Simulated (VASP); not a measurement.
# RbCl (Pm-3m) in VASP: a series of runs

One crystal, RbCl, is run at these levels: PBEsol; tasks: single point.

Everything below comes from runs of VASP 6.6.1. Logs are shortened: lines on timing, memory, paths and dates and some standing lists are left out, and cuts for length are marked.

## (1) The crystal as given

The structure is cubic, space group Pm-3m (No. 221). Conventional cell: a = 3.936 Å, b = 3.936 Å, c = 3.936 Å, α = 90.00°, β = 90.00°, γ = 90.00°. Rb (site symmetry m-3m) is surrounded by 8 Cl at 3.41 Å. Around Cl (site symmetry m-3m) lie 8 Rb at 3.41 Å.

Measurements of this composition are mostly on another form, of space group No. 225.

## (2) Single point, PBEsol

Contents of INCAR:

```
ALGO = Fast
EDIFF = 1E-6
ENCUT = 520
GGA = PS
ISIF = 2
ISMEAR = 0
LASPH = True
LCHARG = False
LREAL = False
LWAVE = False
NBANDS = 15
NELM = 100
PREC = Accurate
SIGMA = 0.01
```

Contents of KPOINTS:

```
k-points
0
Gamma
  3 3 3
```

Contents of POSCAR:

```
RbCl
1.0
    3.9359705100      0.0000000000      0.0000000000
    0.0000000000      3.9359705100      0.0000000000
    0.0000000000      0.0000000000      3.9359705100
Rb Cl
1 1
Direct
    0.0000000000      0.0000000000      0.0000000000
    0.5000000000      0.5000000000      0.5000000000
```

Potentials or basis: VASP PAW PBE potentials, release 64 (Rb_sv, Cl).

Run with:

```
$ cat potpaw_PBE.64/Rb_sv/POTCAR potpaw_PBE.64/Cl/POTCAR > POTCAR
$ mpirun -np 1 vasp_std > vasp.out
```

OUTCAR:

```text
EDIFF = 1E-6
   ENCUT = 520
   GGA = PS
   ISIF = 2
   ISMEAR = 0
   LASPH = True
   LREAL = False
   NELM = 100
   PREC = Accurate

 ion  position               nearest neighbor table
   1  0.000  0.000  0.000-   2 3.41   2 3.41   2 3.41   2 3.41   2 3.41   2 3.41   2 3.41   2 3.41

   2  0.500  0.500  0.500-   1 3.41   1 3.41   1 3.41   1 3.41   1 3.41   1 3.41   1 3.41   1 3.41

  LATTYP: Found a simple cubic cell.
 ALAT       =     3.9359705100

  Lattice vectors:

 A1 = (   3.9359705100,   0.0000000000,   0.0000000000)
 A2 = (   0.0000000000,   3.9359705100,   0.0000000000)
 A3 = (   0.0000000000,   0.0000000000,   3.9359705100)

Analysis of symmetry for initial positions (statically):
=====================================================================
 Subroutine PRICEL returns:
 Original cell was already a primitive cell.

 Routine SETGRP: Setting up the symmetry group for a
 simple cubic supercell.

 Subroutine GETGRP returns: Found 48 space group operations
 (whereof 48 operations were pure point group operations)
 out of a pool of 48 trial point group operations.

The static configuration has the point symmetry O_h .

Analysis of symmetry for dynamics (positions and initial velocities):
=====================================================================
 Subroutine PRICEL returns:
 Original cell was already a primitive cell.

 Routine SETGRP: Setting up the symmetry group for a
 simple cubic supercell.

 Subroutine GETGRP returns: Found 48 space group operations
 (whereof 48 operations were pure point group operations)
 out of a pool of 48 trial point group operations.

The dynamic configuration has the point symmetry O_h .

 Subroutine INISYM returns: Found 48 space group operations
 (whereof 48 operations are pure point group operations),
 and found     1 'primitive' translations

----------------------------------------------------------------------------------------

                                     Primitive cell

  volume of cell :      60.9755

  direct lattice vectors                    reciprocal lattice vectors
     3.935970510  0.000000000  0.000000000     0.254066944  0.000000000  0.000000000
     0.000000000  3.935970510  0.000000000     0.000000000  0.254066944  0.000000000
     0.000000000  0.000000000  3.935970510     0.000000000  0.000000000  0.254066944

  length of vectors
     3.935970510  3.935970510  3.935970510     0.254066944  0.254066944  0.254066944

  position of ions in fractional coordinates (direct lattice)
     0.000000000  0.000000000  0.000000000
     0.500000000  0.500000000  0.500000000

[... 69 lines left out ...]
   EFERMI =   0.00;   METHOD = LEGACY
   ISMEAR =     0;   SIGMA  =   0.01  broadening in eV -4-tet -1-fermi 0-gaus
   EFERMI_NEDOS =   21; number of points for ismear=-14 and -15
   IALGO  =     68    algorithm
   IMIX   =      4    mixing-type and parameters
     AMIX     =   0.40;   BMIX     =  1.00
     AMIX_MAG =   1.60;   BMIX_MAG =  1.00
  volume/ion in A,a.u.               =      30.49       205.74
  Fermi-wavevector in a.u.,A,eV,Ry     =   1.048085  1.980593 14.945745  1.098481
  Thomas-Fermi vector in A             =   2.182992
   LORBIT       =      0    0 simple, 1 ext, 2 COOP (PROOUT), +10 PAW based schemes
   GGA     = PS    functional components
   LHFCALC =     F    Hartree Fock is set to
   AEXX    =    0.0000 exact exchange contribution
   IVDW    =     0    specifies the selected vdW correction
   LEPSILON=     F    determine dielectric tensor
   LRPA    =     F    only Hartree local field effects (RPA)
 non-spin polarized calculation
 RMM-DIIS sequential band-by-band and
 Gauss-broadening in eV      SIGMA  =   0.01
  energy-cutoff  :      520.00
  volume of cell :       60.98
 maximum number of plane-waves:      1662
 NGX is ok and might be reduce to    30
   NGX = 15   NGY = 15   NGZ = 15

 number of electron      15.9999996 magnetization

 Free energy of the ion-electron system (eV)
  ---------------------------------------------------
  ext. energy  EPLUGINS =         0.00000000
  ---------------------------------------------------
  free energy    TOTEN  =        -6.80994560 eV

  energy without entropy =       -6.80994560  energy(sigma->0) =       -6.80994560

 E-fermi :  -0.8534     XC(G=0):  -8.3603

 val. band max:       -0.9022440310   @ k =   0.3333   0.3333   0.0000
 cond. band min:       3.9464595393   @ k =   0.0000   0.0000   0.0000
 fundamental gap:      4.8487035703
 Fermi energy:        -0.8534093982

 k-point     1 :       0.0000    0.0000    0.0000
  band No.  band energies     occupation
      1     -25.3233      2.00000
      2     -13.1851      2.00000
      3      -9.2493      2.00000
      4      -9.2493      2.00000
      5      -9.2493      2.00000
      6      -0.9118      2.00000
      7      -0.9118      2.00000
      8      -0.9118      2.00000
      9       3.9465      0.00000
     10       5.2802      0.00000
     11       5.2802      0.00000
     12      10.1172      0.00000
     13      10.1172      0.00000
     14      10.1172      0.00000
[... 41 lines left out ...]
      2     -12.9755      2.00000
      3      -9.5122      2.00000
      4      -9.5122      2.00000
      5      -9.5030      2.00000
      6      -1.7580      2.00000
      7      -1.7580      2.00000
      8      -1.6130      2.00000
      9       7.2276      0.00000
     10       7.9740      0.00000
     11       7.9740      0.00000
     12       7.9859      0.00000
     13       8.7582      0.00000
     14       8.7582      0.00000
     15      13.0523      0.00000

------------------------ aborting loop because EDIFF is reached ----------------------------------------

  FORCE on cell =-STRESS in cart. coord.  units (eV):
  Direction    XX          YY          ZZ          XY          YZ          ZX
  --------------------------------------------------------------------------------------
  -------------------------------------------------------------------------------------
  Total       -0.2164180     -0.2164180     -0.2164180     -0.0000000     -0.0000000      0.0000000
  in kB       -5.6865457     -5.6865457     -5.6865457     -0.0000000     -0.0000000      0.0000000
  external PRESSURE =      -5.6865457 kB  Pullay stress =       0.0000000 kB

 VOLUME and BASIS-vectors are now :
 -----------------------------------------------------------------------------
  energy-cutoff  :      520.00
  volume of cell :       60.98
      direct lattice vectors                 reciprocal lattice vectors
     3.935970510  0.000000000  0.000000000     0.254066944  0.000000000  0.000000000
     0.000000000  3.935970510  0.000000000     0.000000000  0.254066944  0.000000000
     0.000000000  0.000000000  3.935970510     0.000000000  0.000000000  0.254066944

 POSITION                                       TOTAL-FORCE (eV/Angst)
 -----------------------------------------------------------------------------------
      0.00000      0.00000      0.00000         0.000000      0.000000      0.000000
      1.96799      1.96799      1.96799         0.000000      0.000000      0.000000
 -----------------------------------------------------------------------------------
    total drift:                                0.000000      0.000000     -0.000000

  FREE ENERGIE OF THE ION-ELECTRON SYSTEM (eV)
  ---------------------------------------------------
  free  energy   TOTEN  =        -6.8099456023 eV

  energy  without entropy=       -6.8099456023  energy(sigma->0) =       -6.80994560
```

OSZICAR:

```text
N       E                     dE             d eps       ncg     rms          rms(c)
DAV:   1     0.766071820691E+02    0.76607E+02   -0.69505E+03   120   0.931E+02
DAV:   2    -0.248331037948E+01   -0.79090E+02   -0.74857E+02   170   0.169E+02
DAV:   3    -0.708771656714E+01   -0.46044E+01   -0.45928E+01   170   0.409E+01
DAV:   4    -0.712876169665E+01   -0.41045E-01   -0.41042E-01   158   0.426E+00
DAV:   5    -0.712904944296E+01   -0.28775E-03   -0.28775E-03   170   0.340E-01    0.278E+00
RMM:   6    -0.684623558077E+01    0.28281E+00   -0.28928E-01   137   0.225E+00    0.202E+00
RMM:   7    -0.681018181079E+01    0.36054E-01   -0.12787E-01   148   0.151E+00    0.131E+00
RMM:   8    -0.681145200240E+01   -0.12702E-02   -0.23770E-02   141   0.874E-01    0.418E-01
RMM:   9    -0.680998649866E+01    0.14655E-02   -0.27504E-03   168   0.295E-01    0.240E-01
RMM:  10    -0.681011528856E+01   -0.12879E-03   -0.35711E-03   158   0.276E-01    0.142E-01
RMM:  11    -0.680993248938E+01    0.18280E-03   -0.48332E-04   157   0.108E-01    0.306E-02
RMM:  12    -0.680993922351E+01   -0.67341E-05   -0.97145E-05   160   0.531E-02    0.735E-03
RMM:  13    -0.680994375385E+01   -0.45303E-05   -0.25310E-05   160   0.235E-02    0.243E-03
RMM:  14    -0.680994506620E+01   -0.13124E-05   -0.96210E-06   146   0.126E-02    0.828E-04
RMM:  15    -0.680994560234E+01   -0.53614E-06   -0.40323E-06   118   0.757E-03
   1 F= -.68099456E+01 E0= -.68099456E+01  d E =-.110179E-12
```

Run time: 4.8 s. Hardware: 1 thread of AMD EPYC 9R45 (Zen 5), shared host; peak memory 0.12 GiB.

What came out:

```yaml
Free_energy: -6.8099 eV
Pressure: -0.6 GPa
Band_gap_on_the_k_mesh: 4.85 eV, indirect (least direct gap 4.86 eV)
```

Caveat: the k mesh is coarse (spacing up to 0.53 Å⁻¹), so the values aren't converged; the PAW data sets were made with another functional, which shifts forces and pressure a little.

## (3) Single point, PBEsol

Contents of INCAR:

```
SYSTEM = RbCl
PREC = Accurate
ENCUT = 520
EDIFF = 1E-6
ISMEAR = 0
SIGMA = 0.01
LREAL = .False.
LASPH = .True.
NELM = 100
ALGO = Fast
ISIF = 2
LWAVE = .False.
LCHARG = .True.
GGA = PS
LELF = .True.
LVHAR = .True.
NBANDS = 15
```

Contents of KPOINTS:

```
regular mesh
0
Gamma
  3 3 3
  0 0 0
```

POSCAR is that of step 2.

Potentials or basis: VASP PAW PBE potentials, release 64 (Rb_sv, Cl).

Run with:

```
$ cat potpaw_PBE.64/Rb_sv/POTCAR potpaw_PBE.64/Cl/POTCAR > POTCAR
$ mpirun -np 1 vasp_std > vasp.out
```

It took 5.6 s on 1 thread of AMD EPYC 9R45 (Zen 5), shared host; peak memory 0.12 GiB.

Results (log left out):

```yaml
Free_energy: -6.8099 eV
Pressure: -0.6 GPa
Band_gap_on_the_k_mesh: 4.85 eV, indirect (least direct gap 4.86 eV)
```

Levels at points of the mesh, in eV from the valence-band top:
| k point | band 4 | band 5 | band 6 | band 7 | band 8 | band 9 | band 10 | band 11 | band 12 | band 13 |
| --- | --- | --- | --- | --- | --- | --- | --- | --- | --- | --- |
| (0.00, 0.00, 0.00) | -8.35 | -8.35 | -0.01 | -0.01 | -0.01 | 4.85 | 6.18 | 6.18 | 11.02 | 11.02 |

Caveat: the k mesh is coarse (spacing up to 0.53 Å⁻¹), so the values aren't converged; the PAW data sets were made with another functional, which shifts forces and pressure a little.
